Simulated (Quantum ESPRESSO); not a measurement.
# SiC (Moissanite 3C) (F-43m) in Quantum ESPRESSO: further runs

Aim: see how the results for SiC (Moissanite 3C) move with the level of theory and the settings. Levels: BLYP, AM05. Tasks: dielectric tensor.

Everything below comes from runs of Quantum ESPRESSO 7.5. Logs are shortened: lines on timing, memory, paths and dates and some standing lists are left out, and cuts for length are marked.

**Experimental background.**

From “Infrared properties of SiC particles”, 1999, arxiv:astro-ph/9903031, for a bulk crystal of SiC: high-frequency dielectric constant 6.49.

The results are compared with them further down.

### 1 The structure

The structure is cubic, space group F-43m (No. 216). Conventional cell: a = 4.358 Å, b = 4.358 Å, c = 4.358 Å, α = 90.00°, β = 90.00°, γ = 90.00°. Around Si (site symmetry -43m) lie 4 C at 1.89 Å. Around C (site symmetry -43m) lie 4 Si at 1.89 Å.

### 2 Dielectric tensor, BLYP

pw.in reads:

```
&CONTROL
  calculation = 'scf'
  prefix = 'pwscf'
  outdir = './tmp'
  pseudo_dir = './pseudo'
  tprnfor = .true.
  tstress = .true.
  disk_io = 'low'
/
&SYSTEM
  ibrav = 0
  nat = 2
  ntyp = 2
  ecutwfc = 45
  ecutrho = 360
  nbnd = 9
  input_dft = 'blyp'
  occupations = 'smearing'
  smearing = 'fd'
  degauss = 0.00367493
/
&ELECTRONS
  conv_thr = 4d-10
  electron_maxstep = 120
  mixing_beta = 0.5
/
ATOMIC_SPECIES
Si    28.0850 si_pbe_v1.uspp.F.UPF
C     12.0110 c_pbe_v1.2.uspp.F.UPF
CELL_PARAMETERS bohr
   0.0000000000    4.1177132256    4.1177132256
   4.1177132256    0.0000000000    4.1177132256
   4.1177132256    4.1177132256    0.0000000000
ATOMIC_POSITIONS bohr
Si     0.0000000000    0.0000000000    0.0000000000
C      6.1765698383    6.1765698383    6.1765698383
K_POINTS automatic
8 8 8 1 1 1
```

scf2.in reads:

```
&CONTROL
  calculation = 'scf'
  prefix = 'pwscf'
  outdir = './tmp'
  pseudo_dir = './pseudo'
  tprnfor = .true.
  tstress = .true.
  disk_io = 'low'
/
&SYSTEM
  ibrav = 0
  nat = 2
  ntyp = 2
  ecutwfc = 45
  ecutrho = 360
  nbnd = 9
  input_dft = 'blyp'
  occupations = 'fixed'
/
&ELECTRONS
  conv_thr = 1d-13
  electron_maxstep = 120
  mixing_beta = 0.5
  startingpot = 'file'
  startingwfc = 'file'
/
ATOMIC_SPECIES
Si    28.0850 si_pbe_v1.uspp.F.UPF
C     12.0110 c_pbe_v1.2.uspp.F.UPF
CELL_PARAMETERS bohr
   0.0000000000    4.1177132256    4.1177132256
   4.1177132256    0.0000000000    4.1177132256
   4.1177132256    4.1177132256    0.0000000000
ATOMIC_POSITIONS bohr
Si     0.0000000000    0.0000000000    0.0000000000
C      6.1765698383    6.1765698383    6.1765698383
K_POINTS automatic
8 8 8 1 1 1
```

ph.in reads:

```
dielectric of SiC
&INPUTPH
  prefix = 'pwscf'
  outdir = './tmp'
  tr2_ph = 1d-18
  fildyn = 'dyn'
  niter_ph = 90
  alpha_mix(1) = 0.7
  epsil = .true.
  trans = .false.
  zeu = .true.
/
0.0000000000 0.0000000000 0.0000000000
```

Potentials or basis: GBRV 1.5 PBE.

On the command line:

```bash
$ OMP_NUM_THREADS=1 pw.x -in pw.in > pw.out
$ OMP_NUM_THREADS=1 pw.x -in scf2.in > scf2.out
$ OMP_NUM_THREADS=1 ph.x -in ph.in > ph.out
```

pw.out:

```text
This program is part of the open-source Quantum ESPRESSO suite
     for quantum simulation of materials; please cite
         "P. Giannozzi et al., J. Phys.:Condens. Matter 21 395502 (2009);
         "P. Giannozzi et al., J. Phys.:Condens. Matter 29 465901 (2017);
         "P. Giannozzi et al., J. Chem. Phys. 152 154105 (2020);
     in publications or presentations arising from this work. More details at

     IMPORTANT: XC functional enforced from input :
     Exchange-correlation= BLYP
                           (   1   3   1   3   0   0   0)
     Any further DFT definition will be discarded
     Please, verify this is what you really want

     Message from routine setup:
     using ibrav=0 with symmetry is DISCOURAGED, use correct ibrav instead

     G-vector sticks info
     --------------------
     sticks:   dense  smooth     PW     G-vecs:    dense   smooth      PW
     Sum         847     421    151                16145     5769    1139

     Using Slab Decomposition

     bravais-lattice index     =            0
     lattice parameter (alat)  =       5.8233  a.u.
     unit-cell volume          =     139.6363 (a.u.)^3
     number of atoms/cell      =            2
     number of atomic types    =            2
     number of electrons       =         8.00
     number of Kohn-Sham states=            9
     kinetic-energy cutoff     =      45.0000  Ry
     charge density cutoff     =     360.0000  Ry
     scf convergence threshold =      4.0E-10
     mixing beta               =       0.5000
     number of iterations used =            8  plain     mixing
     Exchange-correlation= BLYP
                           (   1   3   1   3   0   0   0)

     celldm(1)=   5.823326  celldm(2)=   0.000000  celldm(3)=   0.000000
     celldm(4)=   0.000000  celldm(5)=   0.000000  celldm(6)=   0.000000

     crystal axes: (cart. coord. in units of alat)
               a(1) = (   0.000000   0.707107   0.707107 )
               a(2) = (   0.707107   0.000000   0.707107 )
               a(3) = (   0.707107   0.707107   0.000000 )

     reciprocal axes: (cart. coord. in units 2 pi/alat)
               b(1) = ( -0.707107  0.707107  0.707107 )
               b(2) = (  0.707107 -0.707107  0.707107 )
               b(3) = (  0.707107  0.707107 -0.707107 )

     PseudoPot. # 1 for Si read from file:
     si_pbe_v1.uspp.F.UPF
     Pseudo is Ultrasoft + core correction, Zval =  4.0
     Generated by new atomic code, or converted to UPF format
     Using radial grid of  899 points,  6 beta functions with:
                l(1) =   0
                l(2) =   0
                l(3) =   1
                l(4) =   1
                l(5) =   2
                l(6) =   2
     Q(r) pseudized with  8 coefficients,  rinner =    0.900   0.900   0.900
                                                       0.900   0.900

     PseudoPot. # 2 for C  read from file:
     c_pbe_v1.2.uspp.F.UPF
     Pseudo is Ultrasoft + core correction, Zval =  4.0
     Generated by new atomic code, or converted to UPF format
     Using radial grid of  721 points,  4 beta functions with:
                l(1) =   0
                l(2) =   0
                l(3) =   1
                l(4) =   1
     Q(r) pseudized with  8 coefficients,  rinner =    1.100   1.100   1.100

     atomic species   valence    mass     pseudopotential
     Si                4.00    28.08500     Si( 1.00)
     C                 4.00    12.01100     C ( 1.00)

     24 Sym. Ops. (no inversion) found

   Cartesian axes

     site n.     atom                  positions (alat units)
         1        Si     tau(   1) = (   0.0000000   0.0000000   0.0000000  )
         2        C      tau(   2) = (   1.0606602   1.0606602   1.0606602  )

     number of k points=    60  Fermi-Dirac smearing, width (Ry)=  0.0037
                       cart. coord. in units 2pi/alat
        k(    1) = (   0.0441942   0.0441942   0.0441942), wk =   0.0078125
        k(    2) = (   0.1325825   0.1325825  -0.0441942), wk =   0.0234375
        k(    3) = (   0.2209709   0.2209709  -0.1325825), wk =   0.0234375
        k(    4) = (   0.3093592   0.3093592  -0.2209709), wk =   0.0234375
        k(    5) = (  -0.3093592  -0.3093592   0.3977476), wk =   0.0234375
        k(    6) = (  -0.2209709  -0.2209709   0.3093592), wk =   0.0234375
[... 52 lines left out ...]
        k(   59) = (   0.3093592   0.3093592   0.3093592), wk =   0.0078125
        k(   60) = (  -0.3093592  -0.3093592   0.9280777), wk =   0.0234375

     Dense  grid:    16145 G-vectors     FFT dimensions: (  36,  36,  36)

     Smooth grid:     5769 G-vectors     FFT dimensions: (  25,  25,  25)

     Initial potential from superposition of free atoms

     starting charge       7.9993, renormalised to       8.0000
     Starting wfcs are    8 randomized atomic wfcs +    1 random wfcs

     Self-consistent Calculation

     iteration #  1     ecut=    45.00 Ry     beta= 0.50
     Davidson diagonalization with overlap
     ethr =  1.00E-02,  avg # of iterations =  5.1

     total energy              =     -20.84141288 Ry
     estimated scf accuracy    <       0.52444420 Ry

     iteration #  2     ecut=    45.00 Ry     beta= 0.50
     Davidson diagonalization with overlap
     ethr =  6.56E-03,  avg # of iterations =  1.7
[... 43 lines left out ...]
     total energy              =     -20.97105080 Ry
     estimated scf accuracy    <       0.00000001 Ry

     iteration #  9     ecut=    45.00 Ry     beta= 0.50
     Davidson diagonalization with overlap
     ethr =  1.70E-10,  avg # of iterations =  2.0

     End of self-consistent calculation

          k = 0.0442 0.0442 0.0442 (   722 PWs)   bands (ev):

    -5.3056   9.4872   9.8472   9.8472  16.4776  17.3782  17.4225  17.4225
    24.1129

          k = 0.1326 0.1326-0.0442 (   705 PWs)   bands (ev):

    -4.9049   7.9761   9.1748   9.7916  16.7053  17.5142  17.6296  18.4850
    22.4768
[... 118 lines left out ...]
    -2.0240   2.1315   7.9600   8.6376  15.8331  16.9295  18.1105  20.7859
    24.7023

          k =-0.6629 0.0442 0.0442 (   712 PWs)   bands (ev):

    -0.5790   2.4043   6.4974   6.8295  11.8647  14.7183  23.7401  23.7680
    24.5901

          k =-0.5745 0.1326-0.0442 (   712 PWs)   bands (ev):

    -1.3125   3.3485   6.1463   6.8651  12.9496  15.8190  21.6847  23.0560
    24.1675

          k =-0.4861 0.2210-0.1326 (   711 PWs)   bands (ev):

    -1.8638   3.1604   6.5052   7.6855  14.5176  18.0264  19.4571  20.6608
    23.8387

          k =-0.4861 0.0442 0.0442 (   711 PWs)   bands (ev):

    -2.4341   4.6028   7.0943   7.3097  12.8915  15.4512  21.9108  22.1099
    23.4852

          k =-0.3977 0.1326-0.0442 (   713 PWs)   bands (ev):

    -3.1720   5.2528   7.2720   8.0321  14.4762  16.9178  19.5575  20.7531
    22.8395

          k =-0.3094 0.0442 0.0442 (   704 PWs)   bands (ev):

    -4.1154   6.8950   8.3279   8.3809  14.9229  17.0767  19.5924  19.8611
    21.4583

          k = 0.1326 0.1326 0.1326 (   712 PWs)   bands (ev):
[... 131 lines left out ...]
    -2.1977   1.9616   8.8876   8.8876  15.5060  17.3785  17.3785  20.2430
    26.1702

          k =-0.3094-0.3094 0.9281 (   709 PWs)   bands (ev):

    -1.6954   1.8130   7.6171   8.5842  15.6354  17.2291  18.0747  21.0556
    25.3508

     the Fermi energy is    10.8129 ev

!    total energy              =     -20.97105080 Ry
     estimated scf accuracy    <          2.1E-12 Ry
     smearing contrib. (-TS)   =      -0.00000000 Ry
     internal energy E=F+TS    =     -20.97105080 Ry

     The total energy is F=E-TS. E is the sum of the following terms:
     one-electron contribution =       5.54096347 Ry
     hartree contribution      =       2.42769655 Ry
     xc contribution           =      -8.00848905 Ry
     ewald contribution        =     -20.93122177 Ry

     convergence has been achieved in   9 iterations

     Forces acting on atoms (cartesian axes, Ry/au):

     atom    1 type  1   force =    -0.00000000    0.00000000   -0.00000000
     atom    2 type  2   force =     0.00000000   -0.00000000    0.00000000

     Total force =     0.000000     Total SCF correction =     0.000000

     Computing stress (Cartesian axis) and pressure

          total   stress  (Ry/bohr**3)                   (kbar)     P=       88.25
   0.00059993  -0.00000000  -0.00000000           88.25       -0.00       -0.00
  -0.00000000   0.00059993  -0.00000000           -0.00       88.25       -0.00
  -0.00000000  -0.00000000   0.00059993           -0.00       -0.00       88.25

=------------------------------------------------------------------------------=
   JOB DONE.
=------------------------------------------------------------------------------=
```

scf2.out:

```text
This program is part of the open-source Quantum ESPRESSO suite
     for quantum simulation of materials; please cite
         "P. Giannozzi et al., J. Phys.:Condens. Matter 21 395502 (2009);
         "P. Giannozzi et al., J. Phys.:Condens. Matter 29 465901 (2017);
         "P. Giannozzi et al., J. Chem. Phys. 152 154105 (2020);
[... 499 lines left out ...]
  -0.00000000   0.00059993   0.00000000           -0.00       88.25        0.00
  -0.00000000  -0.00000000   0.00059993           -0.00       -0.00       88.25

=------------------------------------------------------------------------------=
   JOB DONE.
=------------------------------------------------------------------------------=
```

It took 43 s on 1 thread of Arm Neoverse V1, shared host; peak memory 0.09 GiB.

What came out:

| Property | Result |
| --- | --- |
| Free energy | -285.3257 eV |
| Pressure | 8.8 GPa |
| Electronic dielectric tensor (diagonal) | 6.67 |
| Born charges (mean of the diagonal) | Si +2.71; C -2.71 e |

Electronic dielectric tensor:
```
6.67 0.00 0.00
0.00 6.67 0.00
0.00 0.00 6.67
```

Born effective charge tensors (e):
atom 1, Si
```
2.71 0.00 0.00
0.00 2.71 0.00
0.00 0.00 2.71
```
atom 2, C
```
-2.71  0.00  0.00
 0.00 -2.71  0.00
 0.00  0.00 -2.71
```

Caveat: the potentials were made for another functional, which shifts forces and pressure; the cell is more than 3 GPa from zero pressure, which shifts response properties.

[end of part 1 of 2]
